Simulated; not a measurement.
Na₃P (P6_3/mmc) from a database structure at its r2SCAN geometry, run in a PAW code at 3 levels of theory. No spin polarisation and no zero-point or thermal motion.

The r2SCANh input:
```yaml
crystal:
  lattice:
    - [4.9287584124, 0.0, 0.0]
    - [-2.4643792062, 4.2684299942, 0.0]
    - [0.0, 0.0, 8.7743968194]
  atoms:
    - { symbol: Na, position: [0.0, 0.0, 0.25] }
    - { symbol: Na, position: [0.0, 0.0, 0.75] }
    - { symbol: Na, position: [0.3333333333, 0.6666666667, 0.5806058297] }
    - { symbol: Na, position: [0.6666666667, 0.3333333333, 0.0806058297] }
    - { symbol: Na, position: [0.6666666667, 0.3333333333, 0.4193941703] }
    - { symbol: Na, position: [0.3333333333, 0.6666666667, 0.9193941703] }
    - { symbol: P, position: [0.3333333333, 0.6666666667, 0.25] }
    - { symbol: P, position: [0.6666666667, 0.3333333333, 0.75] }
kpoints:
  mp_grid: { grid: [6, 6, 2] }
  band_path:
    path:
      - [0.0, 0.0, 0.0]
      - [0.5, 0.0, 0.0]
      - [0.3333333333, 0.3333333333, 0.0]
      - [0.0, 0.0, 0.5]
      - [0.5, 0.0, 0.5]
      - [0.3333333333, 0.3333333333, 0.5]
    npoints: 1
hamiltonian:
  xc: r2scanh
scf:
  occupations: { method: fixed }
  n_extra_bands: 6
output:
  forces: true
  stress: true
  eigenvalues: true
  write_density: true
  write_potential: true
  elf: true
  volumetric_format: npy
```

Main results, then, where recorded, the levels near the gap in eV from the Fermi energy (columns number the bands from 0), one row a point of the path (Γ, M, K, A, L, H):
```
Crystal: 8 atoms, lattice volume = 184.596 Å³
Symmetry: 24 space group operations
Space group: P63/mmc (ITA 194)
```
```
Basis set: ecut = 500 eV, 4633 PW (Γ)
k-points: 14 of 72
Exchange kernel: α = 0.1000, full range, Wigner–Seitz truncation, v(0) = 18922.1090 eV·Å³, q-mesh 6×6×2
hybrid outer 1: dexx = +3.460e-4 eV, tail = 9.59e-7 eV
hybrid outer 2: dexx = +4.222e-9 eV, tail = 4.86e-9 eV, Δε = 2.92e-4 eV, ΔF = 6.24e-5 eV/Å
hybrid SCF converged: 2 outer / 8 inner (+4 warm-up)
Free energy (F): -10452.939325 eV
Fermi energy:    2.878756 eV
--- Forces (eV/Å), atoms counted from 1 ---
  atom   1  Na      0.00000      0.00000      0.00000
  atom   2  Na      0.00000      0.00000      0.00000
  atom   3  Na      0.00000      0.00000    -0.00238
  atom   4  Na      0.00000      0.00000    -0.00238
  atom   5  Na      0.00000      0.00000      0.00238
  atom   6  Na      0.00000      0.00000      0.00238
  atom   7  P       0.00000      0.00000      0.00000
  atom   8  P       0.00000      0.00000      0.00000
--- Stress (GPa, compression-positive) ---
       -0.130387       0.000000       0.000000
        0.000000      -0.130387       0.000000
        0.000000       0.000000      -0.093179
  P = ⅓ Tr σ = -0.1180 GPa (-1.180 kbar)
```
```tsv
band_29	band_30	band_31	band_32	band_33	band_34
-0.136	0.000	0.000	1.376	3.656	5.219
-0.635	-0.619	-0.260	2.848	3.318	3.855
-1.063	-0.825	-0.825	2.524	4.506	5.248
-0.070	-0.070	-0.070	2.929	2.929	5.216
-0.628	-0.452	-0.452	2.670	2.670	4.836
-1.467	-0.440	-0.440	3.510	3.510	4.008
```

r2SCANh gives a direct gap of 1.38 eV at Γ.

HSE06. Against the first input these blocks differ (the band path and keys that only write files left aside):
```yaml
hamiltonian:
  xc: hse06
```

```
Basis set: ecut = 420 eV, 3611 PW (Γ)
k-points: 14 of 72
Exchange kernel: α = 0.2500, screened, ω = 0.2079 Å⁻¹, Wigner–Seitz truncation, v(0) = 1045.0078 eV·Å³, q-mesh 6×6×2
hybrid outer 1: dexx = +1.165e-2 eV, tail = 3.30e-5 eV
hybrid outer 2: dexx = +4.725e-7 eV, tail = 1.13e-8 eV, Δε = 2.93e-3 eV, ΔF = 8.30e-4 eV/Å
hybrid SCF converged: 2 outer / 11 inner (+4 warm-up)
Free energy (F): -10434.689307 eV
Fermi energy:    2.876331 eV
--- Forces (eV/Å), atoms counted from 1 ---
  atom   1  Na      0.00000      0.00000      0.00000
  atom   2  Na      0.00000      0.00000      0.00000
  atom   3  Na      0.00000      0.00000    -0.01356
  atom   4  Na      0.00000      0.00000    -0.01356
  atom   5  Na      0.00000      0.00000      0.01356
  atom   6  Na      0.00000      0.00000      0.01356
  atom   7  P       0.00000      0.00000      0.00000
  atom   8  P       0.00000      0.00000      0.00000
--- Stress (GPa, compression-positive) ---
        0.031602       0.000000       0.000000
        0.000000       0.031602       0.000000
        0.000000       0.000000       0.051113
  P = ⅓ Tr σ = 0.0381 GPa (0.381 kbar)
```
```tsv
band_29	band_30	band_31	band_32	band_33	band_34
-0.141	0.000	0.000	1.098	3.342	5.028
-0.655	-0.645	-0.271	2.684	3.096	3.585
-1.122	-0.857	-0.857	2.359	4.328	5.059
-0.071	-0.071	-0.071	2.672	2.672	4.976
-0.651	-0.472	-0.472	2.464	2.464	4.591
-1.539	-0.452	-0.452	3.348	3.348	3.776
```

HSE06 gives a direct gap of 1.10 eV at Γ. The mean stress, 0.0 GPa, is small, and the program warns that its thresholds are loose for a hybrid's stress.

PBE0. Against the first input these blocks differ (the band path and keys that only write files left aside):
```yaml
hamiltonian:
  xc: pbe0
```

```
Basis set: ecut = 420 eV, 3611 PW (Γ)
k-points: 14 of 72
Exchange kernel: α = 0.2500, full range, Wigner–Seitz truncation, v(0) = 18922.1090 eV·Å³, q-mesh 6×6×2
hybrid outer 1: dexx = +1.982e-2 eV, tail = 5.32e-5 eV
hybrid outer 2: dexx = +2.018e-6 eV, tail = 2.01e-8 eV, Δε = 3.66e-3 eV, ΔF = 1.18e-3 eV/Å
hybrid SCF converged: 2 outer / 11 inner (+4 warm-up)
Free energy (F): -10435.896581 eV
Fermi energy:    2.538100 eV
--- Forces (eV/Å), atoms counted from 1 ---
  atom   1  Na      0.00000      0.00000      0.00000
  atom   2  Na      0.00000      0.00000      0.00000
  atom   3  Na      0.00000      0.00000    -0.01286
  atom   4  Na      0.00000      0.00000    -0.01286
  atom   5  Na      0.00000      0.00000      0.01286
  atom   6  Na      0.00000      0.00000      0.01286
  atom   7  P       0.00000      0.00000      0.00000
  atom   8  P       0.00000      0.00000      0.00000
--- Stress (GPa, compression-positive) ---
       -0.002255       0.000000       0.000000
        0.000000      -0.002255       0.000000
        0.000000       0.000000       0.013840
  P = ⅓ Tr σ = 0.0031 GPa (0.031 kbar)
```
```tsv
band_29	band_30	band_31	band_32	band_33	band_34
-0.157	0.000	0.000	1.680	4.003	5.722
-0.685	-0.677	-0.291	3.330	3.749	4.255
-1.164	-0.892	-0.892	2.990	5.007	5.755
-0.083	-0.083	-0.083	3.315	3.315	5.663
-0.679	-0.498	-0.498	3.102	3.102	5.278
-1.600	-0.476	-0.476	4.007	4.007	4.450
```

With PBE0 the gap is 1.68 eV and direct, at Γ. The mean stress, 0.0 GPa, is small, and the program warns that its thresholds are loose for a hybrid's stress.

Totals of different functionals can't be compared.

The meshes of the hybrids are coarse, so their gaps aren't converged to the digits shown.

Wall time of the runs with 8 atoms in the input: PBE band structure, 6.5 s on 2 threads; PBE relaxation, 8.4 s on 2 threads; r2SCAN relaxation, 21 s on 2 threads; PBE0 single point, 29 s on one NVIDIA H100 GPU, with 2 threads; HSE06 single point, 32 s on one NVIDIA H100 GPU, with 2 threads; r2SCANh single point, 1.7 min on one NVIDIA H100 GPU, with 2 threads. They ran on 2 threads of AMD EPYC 7R13 (Zen 3), plus one NVIDIA H100 GPU for 3 of the runs. The times give a sense of scale, and aren't a controlled comparison. The hosts were shared, and the program was a development build.
